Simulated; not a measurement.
EuCd (Pm-3m); collinear moments without spin–orbit coupling.

```
CELL_PARAMETERS angstrom
3.91685 0.00000 0.00000
0.00000 3.91685 0.00000
0.00000 0.00000 3.91685
ATOMIC_POSITIONS crystal
Eu 0.50000 0.50000 0.50000
Cd 0.00000 0.00000 0.00000
```

The geometry is a structure from the Materials Project, held fixed and not relaxed.

Settings: PBE, 6×6×6 k mesh, Fermi–Dirac smearing of 0.05 eV. PAW means the program on its default frozen-core files. Site moments are integrated in spheres about the atoms. Start moments (μB): Eu1 7.

Iteration by iteration:

```json
{"iteration": "1", "Harris–Foulkes energy less the last (meV)": "805.689", "density residual (eV)": "1.1e+00", "M (μB)": "7.0081", "∫|m| (μB)": "7.0141"}
{"iteration": "2", "Harris–Foulkes energy less the last (meV)": "596.918", "density residual (eV)": "4.3e-01", "M (μB)": "6.9793", "∫|m| (μB)": "6.9851"}
{"iteration": "3", "Harris–Foulkes energy less the last (meV)": "239.341", "density residual (eV)": "1.3e-01", "M (μB)": "6.9690", "∫|m| (μB)": "6.9762"}
{"iteration": "4", "Harris–Foulkes energy less the last (meV)": "37.841", "density residual (eV)": "4.1e-02", "M (μB)": "6.9733", "∫|m| (μB)": "6.9829"}
{"iteration": "5", "Harris–Foulkes energy less the last (meV)": "-2.097", "density residual (eV)": "1.2e-02", "M (μB)": "6.9844", "∫|m| (μB)": "6.9962"}
{"iteration": "6", "Harris–Foulkes energy less the last (meV)": "-0.829", "density residual (eV)": "8.4e-04", "M (μB)": "6.9839", "∫|m| (μB)": "6.9959"}
{"iteration": "7", "Harris–Foulkes energy less the last (meV)": "-1.169", "density residual (eV)": "6.5e-05", "M (μB)": "6.9810", "∫|m| (μB)": "6.9925"}
{"iteration": "8", "Harris–Foulkes energy less the last (meV)": "0.008", "density residual (eV)": "5.2e-06", "M (μB)": "6.9807", "∫|m| (μB)": "6.9920"}
{"iteration": "9", "Harris–Foulkes energy less the last (meV)": "0.001", "density residual (eV)": "6.5e-07", "M (μB)": "6.9806", "∫|m| (μB)": "6.9919"}
{"iteration": "10", "Harris–Foulkes energy less the last (meV)": "0.000", "density residual (eV)": "5.2e-08", "M (μB)": "6.9805", "∫|m| (μB)": "6.9918"}
{"iteration": "11", "Harris–Foulkes energy less the last (meV)": "0.000", "density residual (eV)": "6.8e-08", "M (μB)": "6.9805", "∫|m| (μB)": "6.9918"}
```

Site moments (μB): Eu1 6.81, Cd2 0.01. Cell moment 6.98 μB.

Without U a semilocal functional puts the f levels too near the Fermi level, which can change moments and the order of magnetic states; site and cell moments are spin moments. With open f shells a run can end in a state that isn't the lowest. The magnetic state is the one that this cell and start allow. It needn't be the compound's measured order, which may need a larger cell or be absent.

The run behind this (2 atoms in its input) took 3.2 s of wall time on 3 threads of AMD EPYC 7B13 (Zen 3), with a peak memory of 0.46 GiB. Command: `dft run input.yaml --threads 3 --pin off --max-ram 6144MiB --backend cpu --events-out ev --progress --plain --runs-dir out`. The host was shared, and the program was a development build.
